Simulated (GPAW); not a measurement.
Runs of GPAW 26.7.0 on Nb3In. The structure is cubic, space group Pm-3n (No. 223). Conventional cell: a = 5.303 Å, b = 5.303 Å, c = 5.303 Å, α = 90.00°, β = 90.00°, γ = 90.00°. In (site symmetry m-3) has 12 Nb at 2.96 Å as nearest neighbours. Nb (site symmetry -4m2) has 2 Nb at 2.65 Å and 4 In at 2.96 Å as nearest neighbours. 

```tsv
level	gap on the mesh (eV)	pressure (GPa)	relaxed volume (Å³/atom)
PBEsol+D3(BJ)+ATM	none	0.0	17.56
PBEsol+D3(BJ)	none	-0.1	17.44
PBEsol+D3	none	-0.1	17.50
PBEsol+D4	none	0.0	(a)
PBEsol	none	0.2	(b)
```

Alike in all rows: task relaxation of cell and atoms; potentials or basis PAW data sets generated in the run's folder for this functional, pw; no spin polarisation; cell relaxed; k mesh 4 × 4 × 4; cutoff (eV) 600; smearing fermi-dirac 0.05 eV.

Estimate the missing entries.

(a) 17.89; (b) 18.07.

Caveats: the real-space grid changes only in steps as the cell moves; pairwise dispersion overbinds metals, which lowers pressure and volume (some runs).

A k mesh can miss the band edges, and the runs leave out spin-orbit coupling on In, Nb.

A gap of «none» marks a metal or a gap under the smearing width.

Cost: 5 timed runs behind this (inputs of 8 atoms) needed 4.2 to 5.6 min of wall time each (median 5.6 min), on one thread of Arm Neoverse V2. Among them: PBEsol cell relaxation, 4.2 min; PBEsol+D4 cell relaxation, 5.6 min. The times give a sense of scale, and aren't a controlled comparison. The hosts were shared, so the times are rough.
